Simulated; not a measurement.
The same calculation of MgZn2O3, space group P-3m1 as a Python script and as an input file (unnamed code through its Python package).

The script, `restart_mgzn2o3.py`:
```python
"""A run of MgZn2O3 that can be started again."""

from dataclasses import dataclass

import dft as az


@dataclass(frozen=True)
class Settings:
    k_density: float = 2.3
    occupations: str = "Fixed"


settings = Settings()

lattice = az.Lattice.of(
    [3.0526, 0.0, 0.0],
    [-1.5263, 2.6436, 0.0],
    [0.0, 0.0, 7.452],
)
sites = [
    ("Mg", [0.0, 0.0, 0.0]),
    ("Zn", [1 / 3, 2 / 3, 0.6684]),
    ("Zn", [2 / 3, 1 / 3, 0.3316]),
    ("O", [1 / 3, 2 / 3, 0.1607]),
    ("O", [2 / 3, 1 / 3, 0.8393]),
    ("O", [0.0, 0.0, 0.5]),
]
crystal = az.Crystal(lattice=lattice)
for symbol, position in sites:
    crystal = crystal.atom(symbol, position)

setup = crystal.calculation()
setup = setup.functional(az.Functional.PBE).pseudopotentials("paw")
setup = setup.basis(18 * az.Ha)
setup = setup.kpoints(density=settings.k_density)
setup = setup.occupations(settings.occupations)
setup = setup.forces()
setup = setup.checkpoint(write="ground.run")
with az.exiting_at_sigterm():
    out = setup.run(threads=1, resume=True)
print("returned:", type(out).__name__)
print(f"F = {out.report['free_energy_ev']:.5f} eV, {out.report['n_iterations']} iterations")
```

Running `python restart_mgzn2o3.py` prints:
```text
DeckWarning: 8 symmetry operations that the atoms keep within the bar at which the run's group was sought (crystal.symmetry.tolerance 1.0e-5, or twice it) were not taken beside the 4 unitary ones that the detection took (of a slab, those that keep its plane). If the more symmetric cell is meant, write the vectors of crystal.lattice to more decimals, or, with the positions in fractional coordinates, give it by lengths and angles (which lays the cell in the standard orientation, to which the [...]
returned: RunOutcome
F = -10267.25413 eV, 7 iterations
```
(Warnings from the package without file and line, shortened.)

`python restart_mgzn2o3.py` gives:
```text
DeckWarning: 8 symmetry operations that the atoms keep within the bar at which the run's group was sought (crystal.symmetry.tolerance 1.0e-5, or twice it) were not taken beside the 4 unitary ones that the detection took (of a slab, those that keep its plane). If the more symmetric cell is meant, write the vectors of crystal.lattice to more decimals, or, with the positions in fractional coordinates, give it by lengths and angles (which lays the cell in the standard orientation, to which the [...]
returned: CompletedStep
F = -10267.25413 eV, 7 iterations
```
(Warnings from the package without file and line, shortened.)

`input.yaml`:
```yaml
crystal:
  lattice:
    - [3.0526, 0.0, 0.0]
    - [-1.5263, 2.6436, 0.0]
    - [0.0, 0.0, 7.452]
  atoms:
    - { symbol: Mg, position: [0.0, 0.0, 0.0] }
    - { symbol: Zn, position: [0.3333333333333333, 0.6666666666666666, 0.6684] }
    - { symbol: Zn, position: [0.6666666666666666, 0.3333333333333333, 0.3316] }
    - { symbol: O, position: [0.3333333333333333, 0.6666666666666666, 0.1607] }
    - { symbol: O, position: [0.6666666666666666, 0.3333333333333333, 0.8393] }
    - { symbol: O, position: [0.0, 0.0, 0.5] }
basis:
  ecutwfc: 489.804952427784
kpoints:
  mp_grid:
    kspacing: 0.4347826086956522
hamiltonian:
  xc: pbe
  pseudopotentials:
    kind: paw
scf:
  occupations:
    method: fixed
output:
  forces: true
checkpoint:
  write: ground.run
```

Reading the output:
- Absolute energies stand on the zero of these potentials, so only differences at equal settings mean something. A total without «per atom» is that of the cell as typed.
- This cell is a computed structure, which may not be the phase found in nature.
- Finished in 5.7 s on 1 thread of Intel(R) Xeon(R) Platinum 8259CL CPU @ 2.50GHz (Skylake/Cascade Lake), on a shared host, peak memory 0.44 GiB.

(Lines on the test bed's own set-up are left out of the output.)
